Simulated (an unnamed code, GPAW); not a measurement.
# ZrBrN with GLLB-SC from a Python script

These are simulated results from GPAW 26.7.0, not measurements. The cell began as a measured structure and was relaxed with r2SCAN+rVV10 in plane waves (unnamed code). All runs are without spin polarisation.

It is orthorhombic, Pmmn (No. 59); conventional cell a = 3.612 Å, b = 4.103 Å, c = 8.698 Å, 21.49 Å³ an atom. Zr has 4 N at 2.14–2.15 Å and 2 Br at 2.76 Å; Br has 2 Zr at 2.76 Å; N has 4 Zr at 2.14–2.15 Å.

GLLB-SC is a model potential. Its fundamental gap is the Kohn-Sham gap plus a derivative discontinuity, which the script evaluates at the band edges among the listed k points. Its total energy isn't variational and serves nothing here.

run.py reads:

```python
import json
from ase import Atoms
from gpaw import GPAW, PW, FermiDirac

atoms = Atoms(['Zr', 'Zr', 'Br', 'Br', 'N', 'N'],
              cell=[[3.61159502, 0.0, 0.0], [0.0, 4.10341643, 0.0], [0.0, 0.0, 8.6984895]],
              scaled_positions=[[0.0, 0.5, 0.10171709], [0.5, 0.0, 0.89828291], [0.5, 0.5, 0.341473811], [0.0, 0.0, 0.658526189], [0.5, 0.5, 0.968017699], [0.0, 0.0, 0.031982301]],
              pbc=True)
calc = GPAW(mode=PW(400), xc='GLLBSC', kpts={'size': (4, 4, 2), 'gamma': True},
            occupations=FermiDirac(0.02), maxiter=100, legacy_gpaw=True, txt='gpaw.txt')
atoms.calc = calc
res = {'energy': atoms.get_potential_energy(force_consistent=True)}
res['electrons'] = calc.get_number_of_electrons()
res['k'] = calc.get_ibz_k_points().tolist()
res['levels'] = [calc.get_eigenvalues(kpt=i).tolist() for i in range(len(res['k']))]
points = [[0.0, 0.0, 0.0], [0.5, 0.0, 0.0], [0.5, 0.5, 0.0], [0.0, 0.5, 0.0], [0.0, 0.0, 0.5], [0.5, 0.0, 0.5], [0.5, 0.5, 0.5], [0.0, 0.5, 0.5]]
bands = calc.fixed_density(kpts=points, symmetry='off', nbands=round(res['electrons']) // 2 + 6, convergence={'bands': -2}, txt='bands.txt')
res['points'] = [bands.get_eigenvalues(kpt=i).tolist() for i in range(len(points))]
homo, lumo = bands.get_homo_lumo()
potential = calc.hamiltonian.xc.response.calculate_discontinuity_potential(homo, lumo)
res['discontinuity'] = bands.hamiltonian.xc.response.calculate_discontinuity(potential)
json.dump(res, open('results.json', 'w'))
print('free energy (eV):', round(res['energy'], 5))
```

Command: `python run.py`.

The log gpaw.txt, trimmed of paths, versions and times, then the last line on the terminal. An iter line gives the energy in eV and the logarithms of the changes of orbitals (plane waves alone) and density (c: converged):

```
___ ___ ___ _ _ _
 |   |   |_  | | | |

 | | | | | . | | | |

 |__ |  _|___|_____|  26.7.0
 |___|_|

Input parameters:
  kpts: {gamma: True,
         size: (4, 4, 2)}
  maxiter: 100
  mode: {ecut: 400.0,
         name: pw}
  occupations: {fixmagmom: False,
                name: fermi-dirac,
                width: 0.02}
  xc: GLLBSC

System changes: positions, numbers, cell, pbc, initial_charges, initial_magmoms

Initialize ...

species:
  Zr:
    name:    Zirconium
    Z:       40.0
    valence: 12
    core:    28
    charge:  0.0  # [|e|]
    compensation charges:
      type: gauss
      rc: 0.40  # [Å]
      lmax: 2
    cutoffs:
      filter: 2.39  # [Å]
      core: 1.59  # [Å]
    projectors
    | kind |    occ | energy [eV] | rcut [Å] |

    |------|--------|-------------|----------|

    |   4s |  2.000 |     -54.225 |    1.323 |

    |   5s |  2.000 |      -5.327 |    1.323 |

    |   4p |  6.000 |     -32.363 |    1.334 |

    |   5p |  0.000 |      -2.090 |    1.334 |

    |   4d |  2.000 |      -4.018 |    1.244 |

    |    d |        |      23.193 |    1.244 |

    Using partial waves for Zr as LCAO basis

  Br:
    name:    Bromine
    Z:       35.0
    valence: 7
    core:    28
    charge:  0.0  # [|e|]
    compensation charges:
      type: gauss
      rc: 0.35  # [Å]
      lmax: 2
    cutoffs:
      filter: 1.98  # [Å]
      core: 2.38  # [Å]
    projectors
    | kind |    occ | energy [eV] | rcut [Å] |

    |------|--------|-------------|----------|

    |   4s |  2.000 |     -23.401 |    1.111 |

    |   4p |  5.000 |     -11.410 |    1.111 |

    |    s |        |       3.810 |    1.111 |

    |    p |        |      15.801 |    1.111 |

    |    d |        |       0.000 |    1.111 |

    Using partial waves for Br as LCAO basis

  N:
    name:    Nitrogen
    Z:       7.0
    valence: 5
    core:    2
    charge:  0.0  # [|e|]
    compensation charges:
      type: gauss
      rc: 0.18  # [Å]
      lmax: 2
    cutoffs:
      filter: 1.11  # [Å]
      core: 0.96  # [Å]
    projectors
    | kind |    occ | energy [eV] | rcut [Å] |

    |------|--------|-------------|----------|

    |   2s |  2.000 |     -22.351 |    0.603 |

    |   2p |  3.000 |     -10.227 |    0.529 |

    |    s |        |       4.860 |    0.603 |

    |    p |        |      16.985 |    0.529 |

    |    d |        |       0.000 |    0.577 |

    Using partial waves for N as LCAO basis

Reference energy: -340335.683011  # eV

Spin-paired calculation

Convergence criteria:
 Maximum [total energy] change in last 3 cyles: 0.0005 eV / valence electron
 Maximum integral of absolute [dens]ity change: 0.0001 electrons / valence electron
 Maximum integral of absolute [eigenst]ate change: 4e-08 eV^2 / valence electron
 Maximum number of scf [iter]ations: 100
 (Square brackets indicate name in SCF output, whereas a 'c' in
 the SCF output indicates the quantity has converged.)

Symmetries present (total): 4

  ( 1  0  0)  ( 1  0  0)  (-1  0  0)  (-1  0  0)
  ( 0  1  0)  ( 0 -1  0)  ( 0  1  0)  ( 0 -1  0)
  ( 0  0  1)  ( 0  0  1)  ( 0  0  1)  ( 0  0  1)

32 k-points: 4 x 4 x 2 Monkhorst-Pack grid + [1/8,1/8,1/4]
18 k-points in the irreducible part of the Brillouin zone
       k-points in crystal coordinates                weights
   0:     0.00000000    0.00000000    0.00000000          1/32
   1:     0.00000000    0.00000000    0.50000000          1/32
   2:     0.00000000    0.25000000    0.00000000          2/32
   3:     0.00000000    0.25000000    0.50000000          2/32
   4:     0.00000000    0.50000000    0.00000000          1/32
   5:     0.00000000    0.50000000    0.50000000          1/32
   6:     0.25000000    0.00000000    0.00000000          2/32
   7:     0.25000000    0.00000000    0.50000000          2/32
   8:     0.25000000    0.25000000    0.00000000          4/32
   9:     0.25000000    0.25000000    0.50000000          4/32
          ...
  17:     0.50000000    0.50000000    0.50000000          1/32

Wave functions: Plane wave expansion
  Cutoff energy: 400.000 eV
  Number of coefficients (min, max): 2312, 2376
  Pulay-stress correction: 0.000000 eV/Ang^3 (de/decut=0.000000)
  Using FFTW library
  ScaLapack parameters: grid=1x1, blocksize=None
  Wavefunction extrapolation:
    Improved wavefunction reuse through dual PAW basis

Occupation numbers: Fermi-Dirac:
  width: 0.0200  # eV

Eigensolver
   Davidson(niter=2)

Densities:
  Coarse grid: 18*20*42 grid
  Fine grid: 36*40*84 grid
  Total Charge: 0.000000

Density mixing:
  Method: separate
  Backend: msr1
  Linear mixing parameter: 0.05
  old densities: 10
  Width of damping distribution: 1.1
  Damping of long wavelength oscillations: 20

Hamiltonian:
  XC and Coulomb potentials evaluated on a 36*40*84 grid
  Using the GLLBSC Exchange-Correlation functional
  External potential:
    NoExternalPotential

XC parameters: GLLBSC functional being used consists of
  -----------------------------------------------------------------------
  | Weight | Module     | Description                                   |

  -----------------------------------------------------------------------
  |  1.000 | SCREENING  | GGA_X_PBE_SOL with 2 nearest neighbor stencil |

  |  1.000 | RESPONSE   | eps=0.0500 eV                                 |

  |  1.000 | XC         | GGA_C_PBE_SOL with 2 nearest neighbor stencil |

  -----------------------------------------------------------------------

Total number of cores used: 1

Number of atoms: 6
Number of atomic orbitals: 42
Number of bands in calculation: 33
Number of valence electrons: 48
Bands to converge: occupied

... initialized

Initializing position-dependent things.

Density initialized from atomic densities
Creating initial wave functions:
  33 bands from LCAO basis set

    .--------.
   /|        |

  / |  N     |

 *  |        |

 |  | Zr     |

 |  |        |

 |  |        |

 Br |        |

 |  |        |

 |  |  Br    |

 |  |        |

 | Zr--------.
 | /        /
 |/        /
 N--------*
Positions:
   0 Zr     0.000000    2.051708    0.884785    ( 0.0000,  0.0000,  0.0000)
   1 Zr     1.805798    0.000000    7.813704    ( 0.0000,  0.0000,  0.0000)
   2 Br     1.805798    2.051708    2.970306    ( 0.0000,  0.0000,  0.0000)
   3 Br     0.000000    0.000000    5.728183    ( 0.0000,  0.0000,  0.0000)
   4 N      1.805798    2.051708    8.420292    ( 0.0000,  0.0000,  0.0000)
   5 N      0.000000    0.000000    0.278198    ( 0.0000,  0.0000,  0.0000)

Unit cell:
           periodic     x           y           z      points  spacing
  1. axis:    yes    3.611595    0.000000    0.000000    18     0.2006
  2. axis:    yes    0.000000    4.103416    0.000000    20     0.2052
  3. axis:    yes    0.000000    0.000000    8.698490    42     0.2071

  Lengths:   3.611595   4.103416   8.698490
  Angles:   90.000000  90.000000  90.000000

Effective grid spacing dv^(1/3) = 0.2043

iter:   1   -56.715921
iter:   2   -53.768955   -0.61  -0.88
iter:   3   -43.779673   +0.10  -0.89
iter:   4   -43.698933   -0.60  -1.34
iter:   5   -45.146178   -0.93  -1.45
iter:   6   -42.711325   -0.73  -1.37
iter:   7   -42.644008   -1.46  -2.21
iter:   8   -42.770612   -2.33  -2.40
iter:   9   -42.748596   -2.78  -2.37
iter:  10   -42.638928   -2.99  -2.42
iter:  11   -42.677058   -4.02  -3.08
iter:  12   -42.672743   -4.66  -3.32
iter:  13   -42.675548c  -5.47  -3.57
iter:  14   -42.675419c  -5.54  -3.84
iter:  15   -42.675051c  -6.29  -4.31c
iter:  16   -42.675025c  -6.55  -4.25c
iter:  17   -42.674862c  -7.28  -4.51c
iter:  18   -42.674597c  -7.40c -4.60c

Converged after 18 iterations.

Energy contributions relative to reference atoms: (reference = -340335.683011)

Kinetic:        +84.502675
Potential:      -82.265752
External:        +0.000000
XC:             -45.127677
Entropy (-ST):   -0.000000
Local:           +0.216158
SIC:             +0.000000
--------------------------
Free energy:    -42.674597
Extrapolated:   -42.674597

GLLBSC response reference energy: 2.70189 eV (from HOMO)

Showing only first 2 kpts
 Kpt  Band  Eigenvalues  Occupancy
  0    22      2.22938    2.00000
  0    23      2.70154    2.00000
  0    24      5.31987    0.00000
  0    25      6.67595    0.00000

  1    22      2.07925    2.00000
  1    23      2.67927    2.00000
  1    24      5.32032    0.00000
  1    25      6.71156    0.00000

Fermi level: 3.61110

Gap: 2.618 eV
Transition (v -> c):
  (s=0, k=0, n=23, [0.00, 0.00, 0.00]) -> (s=0, k=0, n=24, [0.00, 0.00, 0.00])
No difference between direct/indirect transitions

free energy (eV): -42.6746
```

The gap in the log is over the mesh alone; results.json adds the listed points. GLLB-SC gives a gap of 3.43 eV (2.618 eV Kohn-Sham over the listed points plus 0.816 eV discontinuity). On the same cell, plane-wave PBE (unnamed code, 8×6×4 k points and the special points) gives a gap of 1.82 eV and r2SCAN a gap of 2.22 eV; on shared hosts these took about 17 and 42 core-seconds on the 6-atom cell. Semilocal gaps usually lie below measured ones.

Spin-orbit coupling is left out.
